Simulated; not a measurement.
Crystal: C.

```
C
1.0
     0.00000    1.78337    1.78337
     1.78337    0.00000    1.78337
     1.78337    1.78337    0.00000
C
2
Direct
  0.75000 0.75000 0.75000
  0.50000 0.50000 0.50000
```

This isn't the form of C at room conditions, which is graphite.

Base run:

```yaml
Program: an electronic-structure code
Functional: PBE
Potentials_or_basis: all-electron LAPW, scalar-relativistic
Cutoff: 449 eV (chosen from the basis error)
Basis_error_allowed: 0.001 eV/atom
k_mesh: 13 × 13 × 13
Occupations: gaussian, width 0.027 eV
Spin: no spin polarisation
```

Its results: band gap on the k mesh 4.15 eV, indirect (least direct gap 5.60 eV); pressure 1.8 GPa.

Question: The run is repeated on the same cell with these changes: functional from PBE to r2SCAN; occupations from gaussian, width 0.027 eV to fermi-dirac, width 0.05 eV. What comes out?

Answer: Band gap on the k mesh 4.36 eV, indirect (least direct gap 5.87 eV); pressure -2.6 GPa.

Caveats: an odd mesh through Γ misses points on the zone boundary, where band edges often lie (some runs).

Wall times with 2 atoms in the input: PBE single point, 5.2 s; r2SCAN band structure, 7.7 s. They ran on one thread of Arm Neoverse V1. Each time covers all that its run computed. The hosts were shared with other jobs. The program was a development build.
